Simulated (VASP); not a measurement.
# Cu2GeTe3 (Imm2) in VASP: settings compared

Aim: see how the results for Cu2GeTe3 move with the level of theory and the settings. Levels: PBEsol, BEEF-vdW. Tasks: single point, electron localisation function.

All numbers are computed with VASP 6.6.1; they aren't measurements. Logs are shortened: lines on timing, memory, paths and dates and some standing lists are left out, and cuts for length are marked.

## Step 1: The crystal as given

It takes space group Imm2 (No. 44, orthorhombic). The conventional cell has a = 4.297 Å, b = 12.645 Å, c = 5.917 Å, α = 90.00°, β = 90.00°, γ = 90.00°. Te (site symmetry mm2) is surrounded by 2 Cu at 2.57 Å and 2 Ge at 2.72 Å. Te (site symmetry m) is surrounded by 3 Cu at 2.55 to 2.57 Å and 1 Ge at 2.61 Å. Ge (site symmetry mm2) has 4 Te at 2.61 to 2.72 Å as nearest neighbours. Around Cu (site symmetry m) lie 4 Te at 2.55 to 2.57 Å.

The cell comes from a database or a generator and needn't be the stable form of this composition.

## Step 2: Single point, PBEsol

INCAR reads:

```
ALGO = Fast
EDIFF = 1E-7
ENCUT = 500
GGA = PS
ISIF = 2
ISMEAR = 0
LASPH = T
LCHARG = F
LREAL = F
LWAVE = F
NELM = 60
PREC = Accurate
SIGMA = 0.1
```

KPOINTS reads:

```
k-points
0
Gamma
  8 8 8
```

POSCAR reads:

```
Cu2GeTe3
7.3037
   -0.294151168586      0.865667986089      0.405071496639
    0.294151168586     -0.865667986089      0.405071496639
    0.294151168586      0.865667986089     -0.405071496639
Te Ge Cu
3 1 2
Direct
    0.9813128700      0.9813128700      0.0000000000
    0.6777708600      0.0050626200      0.6727082400
    0.3323543800      0.0050626200      0.3272917600
    0.2621469400      0.7621469400      0.5000000000
    0.5688763300      0.7367074800      0.8321688500
    0.9045386300      0.7367074800      0.1678311500
```

Potentials or basis: VASP PAW PBE potentials, release 64 (Te, Ge, Cu).

Launch:

```sh
cat potpaw_PBE.64/Te/POTCAR potpaw_PBE.64/Ge/POTCAR potpaw_PBE.64/Cu/POTCAR > POTCAR
mpirun -np 1 vasp_std > vasp.out
```

OUTCAR:

```text
EDIFF = 1E-7
   ENCUT = 500
   GGA = PS
   ISIF = 2
   ISMEAR = 0
   LASPH = T
   LREAL = F
   NELM = 60
   PREC = Accurate

 ion  position               nearest neighbor table
   1  0.981  0.981  0.000-   6 2.57   5 2.57   4 2.72   4 2.72
   2  0.678  0.005  0.673-   6 2.55   6 2.55   5 2.57   4 2.61
   3  0.332  0.005  0.327-   5 2.55   5 2.55   6 2.57   4 2.61
   4  0.262  0.762  0.500-   3 2.61   2 2.61   1 2.72   1 2.72
   5  0.569  0.737  0.832-   3 2.55   3 2.55   2 2.57   1 2.57
   6  0.905  0.737  0.168-   2 2.55   2 2.55   3 2.57   1 2.57

  LATTYP: Found a body centered orthorhombic cell.
 ALAT       =     4.2967837800
 B/A-ratio  =     1.3770861377
 C/A-ratio  =     2.9429357369

  Lattice vectors:

 A1 = (  -2.1483918900,   6.3225792700,  -2.9585206900)
 A2 = (   2.1483918900,   6.3225792700,   2.9585206900)
 A3 = (   2.1483918900,  -6.3225792700,  -2.9585206900)

Analysis of symmetry for initial positions (statically):
=====================================================================
 Subroutine PRICEL returns:
 Original cell was already a primitive cell.

 Routine SETGRP: Setting up the symmetry group for a
 body centered orthorhombic supercell.

 Subroutine GETGRP returns: Found  4 space group operations
 (whereof  4 operations were pure point group operations)
 out of a pool of  8 trial point group operations.

The static configuration has the point symmetry C_2v.

Analysis of symmetry for dynamics (positions and initial velocities):
=====================================================================
 Subroutine PRICEL returns:
 Original cell was already a primitive cell.

 Routine SETGRP: Setting up the symmetry group for a
 body centered orthorhombic supercell.

 Subroutine GETGRP returns: Found  4 space group operations
 (whereof  4 operations were pure point group operations)
 out of a pool of  8 trial point group operations.

The dynamic configuration has the point symmetry C_2v.

 Subroutine INISYM returns: Found  4 space group operations
 (whereof  4 operations are pure point group operations),
 and found     1 'primitive' translations

----------------------------------------------------------------------------------------

                                     Primitive cell
[... 88 lines left out ...]
   NGXF,Y,Z  is equivalent  to a cutoff of  24.58, 24.58, 24.58 a.u.
 SYSTEM =  unknown system
   PREC   = accura    normal or accurate (medium, high low for compatibility)
   ISTART =      0    job   : 0-new  1-cont  2-samecut
   ICHARG =      2    charge: 1-file 2-atom 10-const
   ISPIN  =      1    spin polarized calculation?
   LNONCOLLINEAR =      F non collinear calculations
   LSORBIT =      F    spin-orbit coupling
   LASPH  =      T    aspherical Exc in radial PAW
   ENCUT  =  500.0 eV  36.75 Ry    6.06 a.u.  13.32 13.32 13.32*2*pi/ulx,y,z
   NELM   =     60;   NELMIN=  2; NELMDL= -5     # of ELM steps
   EDIFF  = 0.1E-06   stopping-criterion for ELM
   LREAL  =      F    real-space projection
[... 7 lines left out ...]
   TEBEG  =    0.0;   TEEND  =   0.0 temperature during run
   PSTRESS=    0.0 pullay stress
   NELECT =      44.0000    total number of electrons
   NUPDOWN=      -1.0000    fix difference up-down
   EMIN   =  10.00;   EMAX   =-10.00  energy-range for DOS
   EFERMI =   0.00;   METHOD = LEGACY
   ISMEAR =     0;   SIGMA  =   0.10  broadening in eV -4-tet -1-fermi 0-gaus
   EFERMI_NEDOS =   21; number of points for ismear=-14 and -15
   IALGO  =     68    algorithm
   IMIX   =      4    mixing-type and parameters
     AMIX     =   0.40;   BMIX     =  1.00
     AMIX_MAG =   1.60;   BMIX_MAG =  1.00
  volume/ion in A,a.u.               =      26.79       180.80
  Fermi-wavevector in a.u.,A,eV,Ry     =   1.062947  2.008678 15.372627  1.129856
  Thomas-Fermi vector in A             =   2.198415
   LORBIT       =      0    0 simple, 1 ext, 2 COOP (PROOUT), +10 PAW based schemes
   GGA     = PS    functional components
   LHFCALC =     F    Hartree Fock is set to
   AEXX    =    0.0000 exact exchange contribution
   IVDW    =     0    specifies the selected vdW correction
   LEPSILON=     F    determine dielectric tensor
   LRPA    =     F    only Hartree local field effects (RPA)
 non-spin polarized calculation
 RMM-DIIS sequential band-by-band and
 Gauss-broadening in eV      SIGMA  =   0.10
  energy-cutoff  :      500.00
  volume of cell :      160.75
 maximum number of plane-waves:      4106
 NGX is ok and might be reduce to    54
   NGX = 27   NGY = 27   NGZ = 27

 number of electron      43.9999999 magnetization

 Free energy of the ion-electron system (eV)
  ---------------------------------------------------
  ext. energy  EPLUGINS =         0.00000000
  ---------------------------------------------------
  free energy    TOTEN  =       -24.44187585 eV

  energy without entropy =      -24.43682269  energy(sigma->0) =      -24.43934927

 E-fermi :   4.9894     XC(G=0):  -9.3618

 val. band max:        4.9867127248   @ k =   0.2500  -0.2500   0.2500
 cond. band min:       5.0206546006   @ k =   0.5000  -0.3750   0.3750
 fundamental gap:      0.0339418758
 Fermi energy:         4.9894037384

 k-point     1 :       0.0000    0.0000    0.0000
  band No.  band energies     occupation
      1      -8.1287      2.00000
      2      -6.5062      2.00000
      3      -6.3031      2.00000
      4      -3.1597      2.00000
      5       0.1640      2.00000
      6       0.1805      2.00000
[... 685 lines left out ...]
     25       7.7348      0.00000
     26       8.1847      0.00000

 [... further k-points ...]
[... 5 lines left out ...]
  --------------------------------------------------------------------------------------
  -------------------------------------------------------------------------------------
  Total       -1.0917997     -0.8907073     -0.9991310      0.0000000      0.0000000      0.0000000
  in kB      -10.8820614     -8.8777555     -9.9584248      0.0000000      0.0000000      0.0000000
  external PRESSURE =      -9.9060806 kB  Pullay stress =       0.0000000 kB

 VOLUME and BASIS-vectors are now :
 -----------------------------------------------------------------------------
  energy-cutoff  :      500.00
  volume of cell :      160.75
      direct lattice vectors                 reciprocal lattice vectors
    -2.148391890  6.322579270  2.958520690     0.000000000  0.079081650  0.169003381
     2.148391890 -6.322579270  2.958520690     0.232732213  0.000000000  0.169003381
     2.148391890  6.322579270 -2.958520690     0.232732213  0.079081650  0.000000000

 POSITION                                       TOTAL-FORCE (eV/Angst)
 -----------------------------------------------------------------------------------
      0.00000      0.00000      5.80647        -0.000000      0.000000     -0.091593
     -0.00000      8.50650      0.02996        -0.000000      0.171092      0.072447
     -0.00000      4.13866      0.02996         0.000000     -0.171092      0.072447
      2.14839      0.00000      1.55113         0.000000      0.000000     -0.128428
      2.14839      4.20033      1.40061         0.000000      0.010659      0.037564
      0.00000      2.12225      4.35913         0.000000     -0.010659      0.037564
 -----------------------------------------------------------------------------------
    total drift:                               -0.000002     -0.000003      0.000096

  FREE ENERGIE OF THE ION-ELECTRON SYSTEM (eV)
  ---------------------------------------------------
  free  energy   TOTEN  =       -24.4418758452 eV

  energy  without entropy=      -24.4368226893  energy(sigma->0) =      -24.43934927
```

OSZICAR:

```text
N       E                     dE             d eps       ncg     rms          rms(c)
DAV:   1     0.308057151181E+03    0.30806E+03   -0.16845E+04  4940   0.160E+03
DAV:   2     0.732718419616E+01   -0.30073E+03   -0.29486E+03  4940   0.341E+02
DAV:   3    -0.246498533482E+02   -0.31977E+02   -0.31224E+02  7504   0.128E+02
[... 18 lines left out ...]
RMM:  22    -0.244418862375E+02    0.34267E-06   -0.10407E-05  6416   0.263E-02    0.590E-02
RMM:  23    -0.244418757567E+02    0.10481E-04   -0.49293E-05  7409   0.707E-02    0.641E-03
RMM:  24    -0.244418758545E+02   -0.97765E-07   -0.71134E-06  6731   0.186E-02    0.101E-02
RMM:  25    -0.244418759344E+02   -0.79986E-07   -0.11751E-06  4771   0.640E-03    0.710E-03
RMM:  26    -0.244418758452E+02    0.89282E-07   -0.33825E-07  3868   0.687E-03
   1 F= -.24441876E+02 E0= -.24439349E+02  d E =-.505316E-02
```

stdout:

```text
POSCAR found type information on POSCAR TeGeCu
 POSCAR found :  3 types and       6 ions
 scaLAPACK will be used
 -----------------------------------------------------------------------------
|                                                                             |
|                                                                             |
|     You enforced a specific xc type in the INCAR file but a different       |
|     I HOPE YOU KNOW WHAT YOU ARE DOING!                                     |
|                                                                             |
 -----------------------------------------------------------------------------

 LDA part: xc-table for (Slater+PW92), standard interpolation
 POSCAR, INCAR and KPOINTS ok, starting setup
 FFT: planning ... GRIDC
 FFT: planning ... GRID_SOFT
 FFT: planning ... GRID
 WAVECAR not read
 entering main loop
```

Wall time 26 min (1 thread of Intel Xeon Platinum 8488C (Sapphire Rapids), shared host); peak memory 0.67 GiB.

What came out:

| Property | Result |
| --- | --- |
| Free energy | -24.4419 eV |
| Pressure | -1.0 GPa |
| Largest force | 0.186 eV/Å |
| Band gap on the k mesh | none (metal or under the smearing width) |

Forces in eV/Å, atoms in the order of the input:
```
Te   0.000  0.000 -0.092
Te   0.000  0.171  0.072
Te   0.000 -0.171  0.072
Ge   0.000  0.000 -0.128
Cu   0.000  0.011  0.038
Cu   0.000 -0.011  0.038
```

Stress tensor (GPa, compression positive):
```
-1.09  0.00  0.00
 0.00 -0.89  0.00
 0.00  0.00 -1.00
```

Levels at points of the mesh, in eV from the Fermi level:
```
           k point  band 18  band 19  band 20  band 21  band 22  band 23  band 24  band 25  band 26
(0.00, 0.00, 0.00)    -2.26    -1.32    -0.51     0.04     0.16     0.24     1.51     2.30     2.67
(0.50, 0.00, 0.00)    -1.78    -1.45    -1.02    -0.69    -0.62     0.10     1.93     2.66     2.83
(0.00, 0.50, 0.00)    -2.34    -2.16    -1.67    -0.85    -0.84     0.26     2.32     2.98     3.19
(0.50, 0.50, 0.00)    -2.27    -2.11    -1.83    -1.60    -1.38     0.63     1.38     2.52     3.02
(0.50, 0.50, 0.50)    -1.80    -1.80    -1.09    -0.80    -0.03     0.08     1.25     2.25     2.66
```

Caveat: the PAW data sets were made with another functional, which shifts forces and pressure a little. Spin-orbit coupling is left out, which matters for the levels of Te.

(Continued in part 2 of 2.)
